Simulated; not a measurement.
HfTe2:

```
Hf Te
1.0
     3.99240    0.00000    0.00000
    -1.99620    3.45752    0.00000
     0.00000    0.00000    7.03236
Hf Te
1 2
Cartesian
  0.0000 0.0000 0.0000
  1.9962 1.1525 5.2933
  0.0000 2.3050 1.7391
```

The cell is a database's computed one.

| Quantity | Value |
| --- | --- |
| Program | unnamed code |
| Task | relaxation of cell and atoms |
| Functional | B3LYP |
| Dispersion | D4 |
| Potentials or basis | built-in PAW |
| Cutoff | 420 eV (not typed: the program's choice for these potentials) |
| k mesh | 5 × 5 × 3 |
| Occupations | gaussian, width 0.05 eV |
| Spin | no spin polarisation |

At the start: volume 32.36 Å³/atom.

How do energy, volume and symmetry change on relaxing?

It ends after 7 steps and the volume is 31.21 Å³/atom (-3.5 %); space group P-3m1 (No. 164, to 0.05 Å).

Step by step:
```tsv
step	energy change (eV)	largest force (eV/Å)	volume (Å³)
1	0.0000	0.1315	97.07
2	-0.0285	0.2645	94.55
3	-0.0297	0.0918	95.32
4	-0.0361	0.0110	93.97
5	-0.0364	0.0099	93.57
6	-0.0364	0.0001	93.64
7	-0.0356	0.0001	93.64
```

Final structure:
```cif
data_structure
_symmetry_space_group_name_H-M 'P 1'
_symmetry_Int_Tables_number 1
_cell_length_a 4.0312
_cell_length_b 4.0312
_cell_length_c 6.6536
_cell_angle_alpha 90.000
_cell_angle_beta 90.000
_cell_angle_gamma 120.000
_cell_volume 93.64
loop_
_atom_site_label
_atom_site_type_symbol
_atom_site_fract_x
_atom_site_fract_y
_atom_site_fract_z
_atom_site_occupancy
Hf1 Hf 0.00000 0.00000 0.00000 1
Te1 Te 0.66667 0.33333 0.74120 1
Te2 Te 0.33333 0.66667 0.25880 1
```

Caveat: the plane-wave basis is chosen anew once the cell has moved, so the energies of steps on either side of that aren't comparable; the PAW data sets come from PBE, with cores solved anew for the run's functional, which leaves a small shift of forces and pressure.

Time and hardware: the B3LYP+D4 cell relaxation behind this (3 atoms in its input) needed 11 min (wall time) on 2 threads of Intel Xeon at 2.5 GHz (Skylake/Cascade Lake), with a peak memory of 1.8 GiB. The command was `dft run input.yaml --threads 2 --pin off --max-ram 5632MiB --backend cpu --events-out ev --progress --plain --runs-dir out`. The host was shared with other jobs. The program was a development build.
